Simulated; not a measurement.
Crystal: Ba2CoWO6.

```xyz
10
Lattice="0.0000 4.0540 4.0540 4.0540 0.0000 4.0540 4.0540 4.0540 0.0000" Properties=species:S:1:pos:R:3 pbc="T T T"
W     4.0540    4.0540    4.0540
Ba    6.0810    6.0810    6.0810
Ba    2.0270    2.0270    2.0270
Co    0.0000    0.0000    0.0000
O     4.0540    4.0540    5.9796
O     4.0540    4.0540    2.1283
O     4.0540    5.9796    4.0540
O     5.9796    4.0540    4.0540
O     4.0540    2.1283    4.0540
O     2.1283    4.0540    4.0540
```

| Quantity | Value |
| --- | --- |
| Program | unnamed code |
| Task | single point |
| Functional | PBEsol |
| Potentials or basis | built-in PAW |
| Cutoff | 420 eV (not typed: the program's choice for these potentials) |
| k mesh | 6 × 6 × 6 |
| Occupations | fermi-dirac, width 0.05 eV |
| Spin | collinear spin, ferromagnetic start |
| Starting moments | [0.0, 0.0, 0.0, 2.0, 0.0, 0.0, 0.0, 0.0, 0.0, 0.0] μB |

On this cell: pressure -3.1 GPa; largest force 0.524 eV/Å; net moment 3.00 μB per cell; site moments W -0.01; Ba -0.00; Co +2.52; O +0.07 μB; band gap on the k mesh none (metal or under the smearing width).

The same run follows on a disturbed copy (atoms moved at random, drawn with an rms of 0.05 Å):

```
W Ba Co O
1.0
     0.00000    4.05399    4.05399
     4.05399    0.00000    4.05399
     4.05399    4.05399    0.00000
W Ba Co O
1 2 1 6
Direct
  0.50957 0.50304 0.49474
  0.76612 0.73939 0.74847
  0.25939 0.25233 0.24092
  0.99666 0.00293 0.00048
  0.74406 0.74299 0.25654
  0.27138 0.26175 0.73888
  0.73511 0.26666 0.72623
  0.26291 0.73780 0.74030
  0.26218 0.74148 0.27529
  0.73653 0.26224 0.25841
```

Task: What changes?

Result: The energy (extrapolated to zero smearing) moves by +15.6 meV/atom; pressure -1.6 GPa; largest force 2.185 eV/Å; net moment 3.00 μB per cell; site moments W -0.01; Ba -0.00; Co +2.50; O +0.07, +0.06 μB; band gap on the k mesh none (metal or under the smearing width).

Forces on the atoms (eV/Å):
```
W    0.168 -0.751 -0.718
Ba   0.203 -0.251  0.097
Ba   0.068  0.080 -0.086
Co  -0.172  0.227  0.258
O   -0.055  0.040  0.410
O   -0.020 -0.215 -0.705
O    0.072  2.169  0.259
O    0.443  0.163  0.202
O   -0.280 -1.351  0.037
O   -0.427 -0.111  0.245
```

Stress tensor (GPa, compression positive):
```
-3.73  0.42 -0.24
 0.42  1.96  0.35
-0.24  0.35 -3.02
```

Caveats: a cell with one magnetic atom can't hold antiferromagnetic order, which such compounds often take; semilocal functionals often make such compounds metallic where correlation or magnetic order opens a gap, which also shifts bond lengths; the PAW data sets come from PBE, with cores solved anew for the run's functional, which leaves a small shift of forces and pressure.

Timing: of two timed runs behind this (PBEsol single point; inputs of 10 atoms), the shorter took 9.6 s of wall time and the longer 65 s, on 4 threads of AMD EPYC 7R13 (Zen 3). Launch command: `dft run input.yaml --threads 4 --pin off --max-ram 11264MiB --backend cpu --events-out ev --progress --plain --runs-dir out`. The hosts were shared with other jobs. The program was a development build.
